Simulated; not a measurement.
Trial inputs on ZrO

The reference input for the program (plane-wave DFT with PAW):

```yaml
crystal:
  lattice:
    - [0.0, 2.312692, 2.312692]
    - [2.312692, 0.0, 2.312692]
    - [2.312692, 2.312692, 0.0]
  atoms:
    - { symbol: Zr, position: [0.0, 0.0, 0.0] }
    - { symbol: O, position: [0.5, 0.5, 0.5] }
basis:
  ecutwfc: 420
kpoints:
  mp_grid: { grid: [8, 8, 8] }
hamiltonian:
  xc: pbe
scf:
  occupations: { method: gaussian, width: 0.1 }
output:
  forces: true
  stress: true
  eigenvalues: true
```

Command:

```bash
dft run input.yaml --threads 1 --pin off --max-ram 1331MiB --backend cpu --events-out ev --progress --plain --runs-dir out
```

The run converges in 6 SCF iterations on 29 irreducible k-points: pressure -2.65 GPa, no gap.

The inputs are trials, many of them unsound on purpose. Their numbers show the effect of the settings and aren't properties of the material. Each trial's input is given as a difference from the reference's; energies are extrapolated to zero smearing where there is one, and pressure is positive in compression. Charged cells sit in a uniform background, and their pressures hang on that convention.

Trial 1:

```diff
 basis:
-  ecutwfc: 420
+  ecutwfc: 490
 kpoints:
+  band_path: { path: [[0, 0, 0], [0.5, 0, 0], [0.5, 0.5, 0.5]], npoints: 8 }
 hamiltonian:
+  dispersion: rvv10
 scf:
+  max_iter: 69
```

The program refuses the input:

```text
Error: inconsistent input (hamiltonian.dispersion, hamiltonian.xc): `dispersion: rvv10` has no transferable b for PBE exchange — Sabatini et al. (2013) fitted b=6.3 to rPW86, and the PBE refits of Peng & Perdew (2017) are task-dependent (b=6.6 S22 / b=10.0 layered). Use `xc: {exchange: rpw86 …
```

Next try, with these keys changed back:

```diff
 hamiltonian:
-  dispersion: rvv10
```

The run converges in 6 SCF iterations on 29 irreducible k-points: energy 2.84 meV per atom below the reference, pressure -2.62 GPa, no gap.

Trial 2:

```diff
 crystal:
+  symmetry: { tolerance: 0.001 }
 basis:
-  ecutwfc: 420
+  ecutwfc: "9 Ha"
 scf:
+  eigensolver: { kind: davidson }
+  max_iter: 99
```

The run converges in 6 SCF iterations on 29 irreducible k-points: energy 1.21 eV per atom above the reference, pressure -1.62 GPa (unreliable at so low a cutoff), no gap. It warns that the cutoff lies under the recommended one, 420 eV for these potentials.

Trial 3:

```diff
 hamiltonian:
+  dispersion: d3bj
 scf:
-  occupations: { method: gaussian, width: 0.1 }
+  occupations: { method: fermi_dirac }
 output:
+  dos: { projected: true }
```

The run converges in 6 SCF iterations on 29 irreducible k-points: pressure -7.99 GPa, no gap.

Trial 4 (volume scaled):

```diff
 crystal:
   lattice:
-    - [0.0, 2.312692, 2.312692]
-    - [2.312692, 0.0, 2.312692]
-    - [2.312692, 2.312692, 0.0]
+    - [0.0, 2.3945585342, 2.3945585342]
+    - [2.3945585342, 0.0, 2.3945585342]
+    - [2.3945585342, 2.3945585342, 0.0]
+total_charge: 0.5
 basis:
-  ecutwfc: 420
+  ecutrho_ratio: 6
 kpoints:
-  mp_grid: { grid: [8, 8, 8] }
+  mp_grid: { grid: [2, 2, 2] }
 hamiltonian:
-  xc: pbe
+  xc: blyp
 scf:
+  n_extra_bands: 5
 output:
+  optics: { e_range: [0, 10], sigma: 0.2 }
+accuracy: low
```

The run converges in 8 SCF iterations on 3 irreducible k-points: pressure -3.14 GPa (with the neutralising background of the charged cell), no gap. It warns that optics were asked on partly filled bands.

Trial 5:

```diff
 basis:
-  ecutwfc: 420
+  ecutwfc: 280
+accuracy: low
```

The run converges in 6 SCF iterations on 29 irreducible k-points: energy 431 meV per atom above the reference, pressure 0.83 GPa, no gap. It warns that the cutoff lies under the recommended one, 420 eV for these potentials.

Wall times with 2 atoms in the input, where recorded: PBE single point (4 runs), 1.3 to 2.6 s each; PBE+D3(BJ) single point, 2.1 s; BLYP single point, 11 s. They ran on one thread (processor not recorded). The times give a sense of scale, and aren't a controlled comparison. The program was a development build.
